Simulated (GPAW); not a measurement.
SnSe:

```
CELL_PARAMETERS angstrom
0.00000 3.01000 3.01000
3.01000 0.00000 3.01000
3.01000 3.01000 0.00000
ATOMIC_POSITIONS crystal
Sn 0.00000 0.00000 0.00000
Se 0.50000 0.50000 0.50000
```

Measurements of this composition are mostly on another form, of space group No. 62.

| Quantity | Value |
| --- | --- |
| Program | GPAW 26.7.0 |
| Task | relaxation of cell and atoms |
| Functional | PBEsol |
| Potentials or basis | PAW data sets generated in the run's folder for this functional |
| Cutoff | 600 eV |
| Basis | pw |
| k mesh | 8 × 8 × 8 |
| Occupations | fermi-dirac, width 0.05 eV |
| Spin | no spin polarisation |

At the start: pressure -2.1 GPa; volume 27.27 Å³/atom.

Question: Where does the relaxation end?

Answer: Over 3 steps the energy falls by 7.3 meV/atom and the volume is 26.15 Å³/atom (-4.1 %); space group Fm-3m (No. 225, to 0.05 Å).

The path:
```tsv
step	energy change (eV)	largest force (eV/Å)	pressure (GPa)	volume (Å³)
1	0.0000	0.0000	-2.10	54.54
2	-0.0050	0.0000	-1.73	54.13
3	-0.0145	0.0000	0.09	52.29
```

Final structure:
```
Sn Se
1.0
     0.00000    2.96801    2.96801
     2.96801    0.00000    2.96801
     2.96801    2.96801    0.00000
Sn Se
1 1
Direct
  0.00000 0.00000 0.00000
  0.50000 0.50000 0.50000
```

Caveat: the real-space grid changes only in steps as the cell moves.

Time and hardware: the PBEsol cell relaxation behind this (2 atoms in its input) took 62 s on one thread of Intel Xeon Platinum 8259CL (Skylake/Cascade Lake). The host was shared with other jobs.
